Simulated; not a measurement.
CrTe2:

```
Te Cr
1.0
     3.86326    0.00000    0.00000
    -1.93163    3.34568    0.00000
     0.00000    0.00000    6.19955
Te Cr
2 1
Direct
  0.66667 0.33333 0.74788
  0.33333 0.66667 0.25212
  0.00000 0.00000 0.50000
```

The cell is a database's computed one.

- Program: an electronic-structure code
- Task: relaxation of cell and atoms
- Functional: revPBE
- Potentials or basis: built-in PAW
- Cutoff: 420 eV (not typed: the program's choice for these potentials)
- k mesh: 8 × 8 × 5
- Occupations: fermi-dirac, width 0.05 eV
- Spin: collinear spin, ferromagnetic start
- Starting moments: [0.0, 0.0, 3.0] μB

At the start: volume 26.71 Å³/atom.

Where does the relaxation end?

It ends after 8 steps and the volume is 27.81 Å³/atom (+4.1 %); space group P-3m1 (No. 164, to 0.05 Å); moment 2.52 μB per cell.

The path:
```tsv
step	energy change (eV)	largest force (eV/Å)	volume (Å³)
1	0.0000	0.0356	80.13
2	-0.0054	0.0525	83.95
3	-0.0077	0.0363	83.27
4	-0.0082	0.0035	83.11
5	-0.0083	0.0019	83.26
6	-0.0090	0.0019	83.26
7	-0.0090	0.0007	83.42
8	-0.0090	0.0007	83.42
```

Final structure:
```
Te Cr
1.0
     3.87421    0.00000    0.00000
    -1.93710    3.35516    0.00000
     0.00000    0.00000    6.41739
Te Cr
2 1
Direct
  0.66667 0.33333 0.74125
  0.33333 0.66667 0.25875
  0.00000 0.00000 0.50000
```

Caveat: the plane-wave basis is chosen anew once the cell has moved, so the energies of steps on either side of that aren't comparable; this functional lacks dispersion, which binds the layers, so the pressure and a relaxed spacing across them are unreliable; a cell with one magnetic atom can't hold antiferromagnetic order, which such compounds often take; the PAW data sets come from PBE, with cores solved anew for the run's functional, which leaves a small shift of forces and pressure.

Time and hardware: the revPBE cell relaxation behind this (3 atoms in its input) took 69 s on 2 threads of Intel Xeon Platinum 8259CL (Skylake/Cascade Lake), with a peak memory of 0.56 GiB. Command: `dft run input.yaml --threads 2 --pin off --max-ram 5632MiB --backend cpu --events-out ev --progress --plain --runs-dir out`. The host was shared with other jobs. The program was a development build.
